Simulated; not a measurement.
# NiTe2 (Melonite) (P-3m1): a series of runs

One crystal, NiTe2 (Melonite), is run at these levels: PBEsol; tasks: single point.

All numbers are computed with an electronic-structure code; they aren't measurements. Logs are shortened: lines on timing, memory, paths and dates and some standing lists are left out, and cuts for length are marked.

### 1 Starting point

Symmetry: P-3m1, No. 164, trigonal system. Conventional cell: a = 3.861 Å, b = 3.861 Å, c = 5.297 Å, α = 90.00°, β = 90.00°, γ = 120.00°. Around Te (site symmetry 3m) lie 3 Ni at 2.59 Å. Ni (site symmetry -3m) has 6 Te at 2.59 Å as nearest neighbours.

### 2 Single point, PBEsol, collinear spin, program default start

Input file input.yaml:

```yaml
crystal:
  lattice:
    - [3.861, 0.0, 0.0]
    - [-1.9305, 3.343724084, 0.0]
    - [0.0, 0.0, 5.297]
  atoms:
    - { symbol: Te, position: [0.6666666667, 0.3333333333, 0.75] }
    - { symbol: Te, position: [0.3333333333, 0.6666666667, 0.25] }
    - { symbol: Ni, position: [0.0, 0.0, 0.0] }
hamiltonian:
  xc: pbesol
  pseudopotentials: { kind: paw }
magnetization:
  spin_polarized: true
  initial_magnetization: 0.0
  spin_locking: { lock_magnetization: hard }
kpoints:
  mp_grid: { grid: [7, 7, 4] }
scf:
  occupations: { method: fermi_dirac, width: 0.05 }
  lower_state_search: "off"
output:
  forces: true
  stress: true
  eigenvalues: true
```

Potentials or basis: built-in PAW.

Command:

```bash
dft run input.yaml --threads 2 --pin off --max-ram 5632MiB --backend cpu --events-out ev --progress --plain --runs-dir out
```

Standard output:

```text
Warning: output.stress: scf.convergence.dr2_threshold = 1e-7 eV (the SCF's general default) is looser than the 3e-10 eV advised for a printed stress (1e-10 eV for each atom of the cell: 3). What an SCF threshold leaves in a stress goes as its square root, and in the free energy as the threshold itself, and one threshold admits the most on a small cell: of the crystals measured, under no hybrid functional and no lock of the moments, on runs that ended without the residual-converged pass, on stresses that held no estimate of that error, the worst erred by over 100 MPa in a component at 1e-7 eV an atom and by under 5 at 1e-10. Set scf.convergence.dr2_threshold to 3e-10 eV or tighter. The threshold is an SCF's pass mark: one that does not reach it within its budget of iterations ends unconverged, or closes short of it on a stop that the run arms, and scf.convergence.dr2_threshold's page says what that costs each kind of run
Warning: RAYON_NUM_THREADS=2 ignored (pool sized by the plan → 2); use --threads N
Engine: dft, aarch64-unknown-linux-gnu
Pseudopotentials: kind: paw
Pseudopotential: Te, paw, valence charge 16, recommended cutoff 420 eV (normal), Te.paw
Pseudopotential: Ni, paw, valence charge 18, recommended cutoff 420 eV (normal), Ni.paw
Functional definition: PBEsol
  exchange = pbesol_x
  correlation = pbesol_c
Crystal: 3 atoms, lattice volume = 68.385 Å³
Basis set: ecut = 420 eV, 1325 PW (Γ), exchange–correlation on 54×54×72 points (8 copies of the dense FFT grid, shifted against one another)
Bands: 30, of which v1, the nominal top of the filled ones, is band 25 counted from 1 (24 counted from 0)
Symmetry: 12 space group operations
Space group: P-3m1 (ITA 164), of the structure as read, at distance tolerance 4.1e-5 Å
k-points: 28 of 196
Non-local potential: Te, projectors of the file, l = 0: 2, l = 1: 2, l = 2: 2, l = 3: 2
Non-local potential: Ni, projectors of the file, l = 0: 3, l = 1: 2, l = 2: 3, l = 3: 1
PAW form: soft (Blöchl's): semilocal exchange-correlation on the pseudo side does not see the compensation charge
PAW frozen core: Te, regenerated for the run's functional, and the local potential with it (the file was generated under x = pbe(κ = 0.804, μ = 0.2195149727645171), c = pbe(β = 0.06672455060314922))
PAW frozen core: Ni, regenerated for the run's functional, and the local potential with it (the file was generated under x = pbe(κ = 0.804, μ = 0.2195149727645171), c = pbe(β = 0.06672455060314922))
PAW one-centre angular grid: Te, 590 points (default); XC on 64 Gauss nodes
PAW one-centre angular grid: Ni, 590 points (default); XC on 64 Gauss nodes
Initial density: superposition of atomic densities (chi_scale 0.1, normalization cell, long waves kept (reshape's long-wave potential 0.01 eV rms))
Initial wavefunctions: pseudopotential atomic-orbital guess
Functional: x = pbesol(κ = 0.804, μ = 0.12345679012345678), c = pbesol(β = 0.046)
SCF iter   1: F=—  HF=-19612.682449 eV  |F-HF|=—  |Δ(HF+E_count)|=         —  Δρ=9.40e-2 (↑9.40e-2 ↓9.40e-2)  dr2=2.58e1  dr2_m=0.00e0  M=0.000 μB ∫|m|=0.000 μB  β_m=0.30  ethr=3.10e-3  ⟨swp⟩=6.4  Hψ=3421  notcnv=0
preconditioner: auto → Kerker (q_TF=auto, 2.590 Å⁻¹)  [metal: Δε(μ)=0.050 eV  Ē_g=9.386 eV  σ=0.050 eV  W_gap=0.24  n_scr=22 (ndim 8)  ℏωp=21.1 eV  f_vac=0.003  D(μ)=1.48/eV (n_scr^D=8)]
spin=Collinear: Kerker preconditioning applied to the charge; magnetization (m = ρ↑ − ρ↓) channel mixes plain (no charge-response kernel on spin).
SCF iter   2: F=—  HF=-19609.748358 eV  |F-HF|=—  |Δ(HF+E_count)|=    2.93e0  Δρ=3.32e-2 (↑3.32e-2 ↓3.32e-2)  dr2=1.92e0  dr2_m=0.00e0  M=0.000 μB ∫|m|=0.000 μB  β_m=0.28  ethr=3.10e-3  ⟨swp⟩=3.8  Hψ=2121  notcnv=0  defer=5
preconditioner: auto → Resta (q_TF=auto, 2.590 Å⁻¹)  ε∞=7.4  [insulator: Δε(μ)=0.236 eV  Ē_g=8.324 eV  σ=0.050 eV  W_gap=0.67  n_scr=22 (ndim 8)  ℏωp=21.1 eV  f_vac=0.003  D(μ)=1.18/eV (n_scr^D=2)  ε∞_Penn≈7.4]
spin=Collinear: Resta preconditioning applied to the charge; magnetization (m = ρ↑ − ρ↓) channel mixes plain (no charge-response kernel on spin).
SCF iter   3: F=—  HF=-19609.240999 eV  |F-HF|=—  |Δ(HF+E_count)|=   5.07e-1  Δρ=1.61e-2 (↑1.61e-2 ↓1.61e-2)  dr2=1.95e0  dr2_m=0.00e0  M=0.000 μB ∫|m|=0.000 μB  β_m=0.48  ethr=3.10e-3  ⟨swp⟩=2.0  Hψ=1399  notcnv=0  defer=8
SCF iter   4: F=—  HF=-19608.884793 eV  |F-HF|=—  |Δ(HF+E_count)|=   3.56e-1  Δρ=2.60e-2 (↑2.60e-2 ↓2.60e-2)  dr2=1.01e0  dr2_m=0.00e0  M=0.000 μB ∫|m|=0.000 μB  β_m=0.74  ethr=3.10e-3  ⟨swp⟩=3.0  Hψ=1184  notcnv=0  defer=8
SCF iter   5: F=—  HF=-19608.833125 eV  |F-HF|=—  |Δ(HF+E_count)|=   5.17e-2  Δρ=9.30e-3 (↑9.30e-3 ↓9.30e-3)  dr2=1.05e-1  dr2_m=0.00e0  M=0.000 μB ∫|m|=0.000 μB  β_m=0.64  ethr=2.02e-3  ⟨swp⟩=2.1  Hψ=1177  notcnv=0  defer=5
SCF iter   6: F=—  HF=-19608.811741 eV  |F-HF|=—  |Δ(HF+E_count)|=   2.14e-2  Δρ=8.03e-3 (↑8.03e-3 ↓8.03e-3)  dr2=2.48e-1  dr2_m=0.00e0  M=0.000 μB ∫|m|=0.000 μB  β_m=0.82  ethr=2.11e-4  ⟨swp⟩=2.1  Hψ=1653  notcnv=0  defer=5
SCF iter   7: F=—  HF=-19608.792793 eV  |F-HF|=—  |Δ(HF+E_count)|=   1.89e-2  Δρ=5.91e-3 (↑5.91e-3 ↓5.91e-3)  dr2=1.21e-1  dr2_m=0.00e0  M=0.000 μB ∫|m|=0.000 μB  β_m=0.90  ethr=2.11e-4  ⟨swp⟩=2.0  Hψ=1063  notcnv=0  defer=5
SCF iter   8: F=—  HF=-19608.779639 eV  |F-HF|=—  |Δ(HF+E_count)|=   1.32e-2  Δρ=1.43e-3 (↑1.43e-3 ↓1.43e-3)  dr2=7.53e-3  dr2_m=0.00e0  M=0.000 μB ∫|m|=0.000 μB  β_m=0.95  ethr=2.11e-4  ⟨swp⟩=2.0  Hψ=982  notcnv=0  defer=5
SCF iter   9: F=—  HF=-19608.778886 eV  |F-HF|=—  |Δ(HF+E_count)|=   7.53e-4  Δρ=7.61e-5 (↑7.61e-5 ↓7.61e-5)  dr2=2.62e-5  dr2_m=0.00e0  M=0.000 μB ∫|m|=0.000 μB  β_m=0.97  ethr=1.51e-5  ⟨swp⟩=1.4  Hψ=913  notcnv=0  defer=5
SCF iter  10: F=—  HF=-19608.778909 eV  |F-HF|=—  |Δ(HF+E_count)|=   2.34e-5  Δρ=1.30e-5 (↑1.30e-5 ↓1.30e-5)  dr2=5.19e-7  dr2_m=0.00e0  M=0.000 μB ∫|m|=0.000 μB  β_m=0.99  ethr=5.24e-8  ⟨swp⟩=2.3  Hψ=1140  notcnv=0  defer=5
SCF iter  11: F=-19608.778909 eV  HF=-19608.778909 eV  |F-HF|=3.85e-8  |Δ(HF+E_count)|=   4.65e-8  Δρ=5.85e-6 (↑5.85e-6 ↓5.85e-6)  dr2=5.32e-8  dr2_m=0.00e0  M=0.000 μB ∫|m|=0.000 μB  ethr=2.00e-10  ⟨swp⟩=7.9  Hψ=4201  notcnv=0
SCF 1 converged in 11 iterations: F = -19608.778909 eV  dr2 = 5.32e-8
SCF converged after 11 iterations
Stability checked in part: among states of this total moment the steps that led to this state did not find it unstable. No probe was made; neither looks for a lower state of another moment (fixed_total_moment; see scf.lower_state_search)
Magnetization: 0.0000 μB (25.0000 up, 25.0000 down)
Absolute magnetization: 0.0000 μB (∫|ρ↑−ρ↓|)
Spin contamination: 0.0000 ħ² per cell (⟨S²⟩ above its minimum at these occupations)
Per-site moments (μB) at R_I (Å): [(0.0, 1.069540597423984), (0.0, 1.069540597423984), (0.0, 1.069540597423984)]
Free energy (F): -19608.778909 eV
Harris-Foulkes:  -19608.778909 eV  (|F-HF|=3.85e-8)
Internal energy: -19608.768310 eV  (E = F + TS)
E sigma→0 (E₀):  -19608.773610 eV
Entropy (-TS):   -0.010599 eV (-3.533 meV/atom)
Fermi energy:    12.099235 (↑ 12.099235, ↓ 12.099235) eV
--- Per-component energies (eV) ---
  E_band       = -822.291451
  E_kinetic    = 646.447657
  E_local      = -7031.679342  (includes V_loc(G=0)·N_el)
  E_nonlocal   = 23.529692
  E_hartree    = 3573.689414
  E_xc         = -331.704281
  E_vxc        = -318.349693  (∫ρ·V_xc dr)
  E_paw        = -10767.471505  (= ΣΔE_a)
  E_vpaw       = -1289.631498  (= ΣTr[D̂ρ^β])
  E_aug_tail   = 0.000167  (compensation charges beyond the density's cutoff)
  E_ewald      = -5722.527031
  E_core_change = 0.946919  (= ΣΔE_core)
  E_smearing   = -0.010599  (= −TS)
  E_closure    = 0.000000  (closes the sum)
  Σ components = -19608.778909   (vs F -19608.778909, Δ=0.00e0)
--- Forces (eV/Å), atoms counted from 1 ---
  atom   1  Te     0.00000000    -0.00000000     0.26815397
  atom   2  Te    -0.00000000     0.00000000    -0.26815397
  atom   3  Ni     0.00000000     0.00000000     0.00000000
  max |Σ_I F_I| component: 5.55e-17 eV/Å
--- Stress (GPa, compression-positive) ---
       -3.215862       0.000000      -0.000000
        0.000000      -3.215862       0.000000
       -0.000000       0.000000      -3.463314
  P = ⅓ Tr σ = -3.2983 GPa (-32.983 kbar)
--- Band table (eV; the first three rows and the last of 56) ---
  k-point 0 ↑: bands = ["-91.0145", "-51.5824", "-51.5824", "-51.5385", "-25.0618", "-25.0618", "-25.0609", "-25.0583", "-25.0395", "-25.0395", "-25.0212", "-25.0212", "-25.0206", "-25.0206", "-1.6361", "1.6594", "6.0423", "8.5573", "8.5573", "10.0233", "10.0233", "10.4833", "12.4197", "12.4197", "13.0633", "13.0633", "14.4094", "15.6635", "17.5051", "18.5544"]
  k-point 1 ↑: bands = ["-91.0145", "-51.5824", "-51.5824", "-51.5385", "-25.0605", "-25.0592", "-25.0592", "-25.0586", "-25.0438", "-25.0438", "-25.0215", "-25.0215", "-25.0186", "-25.0186", "-1.3600", "0.8585", "7.2708", "8.6076", "8.6076", "10.0161", "10.0161", "10.4754", "12.0916", "12.0916", "13.0087", "13.4721", "13.4721", "16.0406", "17.9648", "17.9777"]
  k-point 2 ↑: bands = ["-91.0145", "-51.5824", "-51.5824", "-51.5385", "-25.0596", "-25.0595", "-25.0529", "-25.0529", "-25.0516", "-25.0516", "-25.0212", "-25.0212", "-25.0174", "-25.0174", "-0.8077", "-0.0806", "8.6604", "8.6604", "8.9884", "10.0105", "10.0105", "10.3122", "11.3600", "11.8747", "11.8747", "13.7880", "13.7880", "16.7132", "17.5326", "17.5326"]
  k-point 27 ↓: bands = ["-91.0144", "-51.5829", "-51.5828", "-51.5385", "-25.0635", "-25.0633", "-25.0528", "-25.0515", "-25.0447", "-25.0444", "-25.0186", "-25.0182", "-25.0166", "-25.0153", "0.8947", "0.9983", "6.5350", "6.6214", "7.5290", "8.4023", "9.6136", "9.7597", "10.1803", "10.3946", "10.5054", "14.0223", "14.0912", "18.4640", "18.7075", "19.5476"]
```

It took 2.2 s on 2 threads of Arm Neoverse V2, shared host; peak memory 0.39 GiB.

What came out:

```
Free energy     : -19608.7789 eV
Pressure        : -3.3 GPa
Largest force   : 0.268 eV/Å
Net moment      : 0.00 μB per cell
Absolute moment : 0.00 μB per cell
```

Forces on the atoms (eV/Å):
```
Te   0.000  0.000  0.268
Te   0.000  0.000 -0.268
Ni   0.000  0.000  0.000
```

Stress tensor (GPa, compression positive):
```
-3.22  0.00  0.00
 0.00 -3.22  0.00
 0.00  0.00 -3.46
```

Caveat: the total moment is fixed, so each spin has its own Fermi level; the PAW data sets come from PBE, with cores solved anew for the run's functional, which leaves a small shift of forces and pressure; the thresholds are loose for stress.

### 3 Single point, PBEsol, collinear spin, ferromagnetic start

input.yaml: that of step 2 with these lines changed.

```diff
@@ -8,3 +8,3 @@
     - { symbol: Te, position: [0.3333333333, 0.6666666667, 0.25] }
-    - { symbol: Ni, position: [0.0, 0.0, 0.0] }
+    - { symbol: Ni, position: [0.0, 0.0, 0.0], spin: 0.2 }
 hamiltonian:
@@ -14,3 +14,3 @@
   spin_polarized: true
-  initial_magnetization: 0.0
+  initial_magnetization: 0.2
   spin_locking: { lock_magnetization: hard }
@@ -25 +25,5 @@
   eigenvalues: true
+  write_density: true
+  write_potential: true
+  elf: true
+  volumetric_format: npy
```

Potentials or basis: built-in PAW.

Command:

```bash
dft run input.yaml --threads 2 --pin off --max-ram 5632MiB --backend cpu --events-out ev --progress --plain --runs-dir out
```

Run time: 7.6 s. Hardware: 2 threads of Arm Neoverse V2, shared host; peak memory 0.41 GiB.

Results (log left out):

- Free energy: -19608.7658 eV
- Pressure: -3.3 GPa
- Largest force: 0.227 eV/Å
- Net moment: 0.20 μB per cell
- Absolute moment: 0.20 μB per cell
- Site moments: Te +0.02; Ni +0.10 μB

Forces on the atoms (eV/Å):
```
Te   0.000  0.000  0.227
Te   0.000  0.000 -0.227
Ni   0.000  0.000  0.000
```

Stress tensor (GPa, compression positive):
```
-3.19  0.00  0.00
 0.00 -3.19  0.00
 0.00  0.00 -3.44
```

Caveat: the total moment is fixed, so each spin has its own Fermi level; the PAW data sets come from PBE, with cores solved anew for the run's functional, which leaves a small shift of forces and pressure; the thresholds are loose for stress.

### 4 Single point, PBEsol, collinear spin, ferromagnetic start

input.yaml: that of step 3 with these lines changed.

```diff
@@ -8,3 +8,3 @@
     - { symbol: Te, position: [0.3333333333, 0.6666666667, 0.25] }
-    - { symbol: Ni, position: [0.0, 0.0, 0.0], spin: 0.2 }
+    - { symbol: Ni, position: [0.0, 0.0, 0.0], spin: 0.5 }
 hamiltonian:
@@ -14,3 +14,3 @@
   spin_polarized: true
-  initial_magnetization: 0.2
+  initial_magnetization: 0.5
   spin_locking: { lock_magnetization: hard }
@@ -25,5 +25 @@
   eigenvalues: true
-  write_density: true
-  write_potential: true
-  elf: true
-  volumetric_format: npy
```

Potentials or basis: built-in PAW.

Command:

```bash
dft run input.yaml --threads 2 --pin off --max-ram 5632MiB --backend cpu --events-out ev --progress --plain --runs-dir out
```

Standard output:

```text
Warning: output.stress: scf.convergence.dr2_threshold = 1e-7 eV (the SCF's general default) is looser than the 3e-10 eV advised for a printed stress (1e-10 eV for each atom of the cell: 3). What an SCF threshold leaves in a stress goes as its square root, and in the free energy as the threshold itself, and one threshold admits the most on a small cell: of the crystals measured, under no hybrid functional and no lock of the moments, on runs that ended without the residual-converged pass, on stresses that held no estimate of that error, the worst erred by over 100 MPa in a component at 1e-7 eV an atom and by under 5 at 1e-10. Set scf.convergence.dr2_threshold to 3e-10 eV or tighter. The threshold is an SCF's pass mark: one that does not reach it within its budget of iterations ends unconverged, or closes short of it on a stop that the run arms, and scf.convergence.dr2_threshold's page says what that costs each kind of run
Warning: RAYON_NUM_THREADS=2 ignored (pool sized by the plan → 2); use --threads N
[... 1 set-up line as earlier in the session ...]
[... 84 lines left out ...]
  k-point 1 ↑: bands = ["-91.2017", "-51.7608", "-51.7608", "-51.7304", "-25.0602", "-25.0602", "-25.0594", "-25.0576", "-25.0450", "-25.0450", "-25.0280", "-25.0280", "-25.0244", "-25.0244", "-1.3965", "0.8210", "7.2271", "8.4779", "8.4779", "9.8832", "9.8832", "10.3621", "12.0457", "12.0457", "12.9719", "13.3731", "13.3731", "16.0082", "17.9203", "17.9383", "17.9383"]
  k-point 2 ↑: bands = ["-91.2017", "-51.7608", "-51.7608", "-51.7304", "-25.0585", "-25.0584", "-25.0544", "-25.0544", "-25.0524", "-25.0524", "-25.0276", "-25.0276", "-25.0232", "-25.0232", "-0.8425", "-0.1201", "8.5268", "8.5268", "8.9161", "9.8791", "9.8791", "10.2709", "11.2797", "11.8319", "11.8319", "13.6849", "13.6849", "16.6871", "17.4950", "17.4950", "17.9576"]
  k-point 27 ↓: bands = ["-90.8954", "-51.4695", "-51.4694", "-51.4196", "-25.0473", "-25.0471", "-25.0377", "-25.0366", "-25.0289", "-25.0286", "-25.0087", "-25.0084", "-25.0068", "-25.0053", "0.9356", "1.0430", "6.5732", "6.6637", "7.5589", "8.4468", "9.7293", "9.8770", "10.2426", "10.4560", "10.5637", "14.0953", "14.1698", "18.5082", "18.7508", "19.5875", "19.8564"]
```

Run time: 5.4 s. Hardware: 2 threads of Arm Neoverse V2, shared host; peak memory 0.4 GiB.

What came out:

* Free energy: -19608.7099 eV
* Pressure: -3.1 GPa
* Largest force: 0.181 eV/Å
* Net moment: 0.50 μB per cell
* Absolute moment: 0.50 μB per cell
* Site moments: Te +0.06; Ni +0.25 μB

Forces in eV/Å, atoms in the order of the input:
```
Te   0.000  0.000  0.181
Te   0.000  0.000 -0.181
Ni   0.000  0.000  0.000
```

Caveat: the total moment is fixed, so each spin has its own Fermi level; a cell with one magnetic atom can't hold antiferromagnetic order, which such compounds often take; the PAW data sets come from PBE, with cores solved anew for the run's functional, which leaves a small shift of forces and pressure; the thresholds are loose for stress. The run has no spin-orbit coupling, so splittings on Te are missing.

### 5 Single point, PBEsol, collinear spin, ferromagnetic start

input.yaml: that of step 4 with these lines changed.

```diff
@@ -8,3 +8,3 @@
     - { symbol: Te, position: [0.3333333333, 0.6666666667, 0.25] }
-    - { symbol: Ni, position: [0.0, 0.0, 0.0], spin: 0.5 }
+    - { symbol: Ni, position: [0.0, 0.0, 0.0], spin: 0.8 }
 hamiltonian:
@@ -14,3 +14,3 @@
   spin_polarized: true
-  initial_magnetization: 0.5
+  initial_magnetization: 0.8
   spin_locking: { lock_magnetization: hard }
```

Command:

```bash
dft run input.yaml --threads 2 --pin off --max-ram 5632MiB --backend cpu --events-out ev --progress --plain --runs-dir out
```

It took 5.1 s on 2 threads of Arm Neoverse V2, shared host; peak memory 0.41 GiB.

The run converged. Its results:

| Item | Value |
| --- | --- |
| Free energy | -19608.6173 eV |
| Pressure | -2.8 GPa |
| Largest force | 0.110 eV/Å |
| Net moment | 0.80 μB per cell |
| Absolute moment | 0.80 μB per cell |
| Site moments | Te +0.10; Ni +0.37 μB |

Forces in eV/Å, atoms in the order of the input:
```
Te   0.000  0.000  0.110
Te   0.000  0.000 -0.110
Ni   0.000  0.000  0.000
```

Stress tensor (GPa, compression positive):
```
-2.88  0.00  0.00
 0.00 -2.88  0.00
 0.00  0.00 -2.67
```

Caveat: the total moment is fixed, so each spin has its own Fermi level; a cell with one magnetic atom can't hold antiferromagnetic order, which such compounds often take; the PAW data sets come from PBE, with cores solved anew for the run's functional, which leaves a small shift of forces and pressure; the thresholds are loose for stress. Spin-orbit coupling is left out, which matters for the levels of Te.

### 6 Single point, PBEsol, collinear spin, ferromagnetic start

input.yaml: that of step 5 with these lines changed.

```diff
@@ -8,3 +8,3 @@
     - { symbol: Te, position: [0.3333333333, 0.6666666667, 0.25] }
-    - { symbol: Ni, position: [0.0, 0.0, 0.0], spin: 0.8 }
+    - { symbol: Ni, position: [0.0, 0.0, 0.0], spin: 1.0 }
 hamiltonian:
@@ -14,3 +14,3 @@
   spin_polarized: true
-  initial_magnetization: 0.8
+  initial_magnetization: 1.0
   spin_locking: { lock_magnetization: hard }
```

Potentials or basis: built-in PAW.

Command:

```bash
dft run input.yaml --threads 2 --pin off --max-ram 5632MiB --backend cpu --events-out ev --progress --plain --runs-dir out
```

Wall time 4.8 s (2 threads of Arm Neoverse V2, shared host); peak memory 0.4 GiB.

Results (log left out):

```
Free energy     : -19608.5359 eV
Pressure        : -2.5 GPa
Largest force   : 0.071 eV/Å
Net moment      : 1.00 μB per cell
Absolute moment : 1.00 μB per cell
Site moments    : Te +0.13; Ni +0.44 μB
```

Forces in eV/Å, atoms in the order of the input:
```
Te   0.000  0.000  0.071
Te   0.000  0.000 -0.071
Ni   0.000  0.000  0.000
```

Stress tensor (GPa, compression positive):
```
-2.60  0.00  0.00
 0.00 -2.60  0.00
 0.00  0.00 -2.30
```

Caveat: the total moment is fixed, so each spin has its own Fermi level; a cell with one magnetic atom can't hold antiferromagnetic order, which such compounds often take; the PAW data sets come from PBE, with cores solved anew for the run's functional, which leaves a small shift of forces and pressure; the thresholds are loose for stress.

### 7 Summary

```tsv
spin	fixed moment (μB)	pressure (GPa)	moment (μB)	largest force (eV/Å)
collinear, program default start	0.0	-3.3	0.00	0.27
collinear, ferromagnetic start	0.2	-3.3	0.20	0.23
collinear, ferromagnetic start	0.5	-3.1	0.50	0.18
collinear, ferromagnetic start	0.8	-2.8	0.80	0.11
collinear, ferromagnetic start	1.0	-2.5	1.00	0.07
```

Alike in all rows: task single point; level PBEsol; potentials or basis built-in PAW; cell as given; k mesh 7 × 7 × 4; cutoff (eV) 420; smearing fermi-dirac 0.05 eV.

Caveats: the total moment is fixed, so each spin has its own Fermi level; the PAW data sets come from PBE, with cores solved anew for the run's functional, which leaves a small shift of forces and pressure; the thresholds are loose for stress; a cell with one magnetic atom can't hold antiferromagnetic order, which such compounds often take (some runs).

Absolute energies hang on the potentials; compare differences alone.
